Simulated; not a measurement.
**Ge: relaxation of cell and atoms with PBE-LDA**

The system is Ge.

```
CELL_PARAMETERS angstrom
0.00000 2.82891 2.82891
2.82891 0.00000 2.82891
2.82891 2.82891 0.00000
ATOMIC_POSITIONS crystal
Ge 0.75000 0.75000 0.75000
Ge 0.50000 0.50000 0.50000
```

```json
{
 "Program": "unnamed code",
 "Task": "relaxation of cell and atoms",
 "Functional": "PBE-LDA",
 "Potentials or basis": "all-electron PAW datasets made for the crystal",
 "k mesh": "8 × 8 × 8",
 "Occupations": "fermi-dirac, width 0.1 eV",
 "Spin": "no spin polarisation"
}
```

- Relaxed volume: 26.37 Å³/atom
- Relaxed cell: a = 4.209 Å, b = 4.209 Å, c = 4.209 Å, α = 60.00°, β = 60.00°, γ = 60.00°
- Space group after relaxing (to 0.05 Å): Fd-3m (No. 227)
- Energy gained by relaxing: 93.1 meV/atom
- Ionic steps: 5
- Pressure after relaxing: 0.0 GPa

The path:
```csv
step,energy change (eV),largest force (eV/Å),volume (Å³)
1,0.0000,0.0000,45.28
2,-0.1710,0.0000,50.41
3,-0.1851,0.0000,52.17
4,-0.1861,0.0000,52.74
5,-0.1862,0.0000,52.74
```

Final structure:
```
CELL_PARAMETERS angstrom
0.00000 2.97651 2.97651
2.97651 0.00000 2.97651
2.97651 2.97651 0.00000
ATOMIC_POSITIONS crystal
Ge 0.75000 0.75000 0.75000
Ge 0.50000 0.50000 0.50000
```

Run time: 13 s on 1 thread of Intel(R) Xeon(R) Platinum 8488C (Sapphire Rapids), with other jobs on the host, peak memory 0.42 GiB.

The cell as given is a measured one (22.64 Å³/atom); PBE-LDA puts the equilibrium volume +16.5 % from it, thermal expansion not counted.

Caveat: the volume moved by over 15 %; the volume moved by +16 % from the deposited cell, more than functionals usually miss.
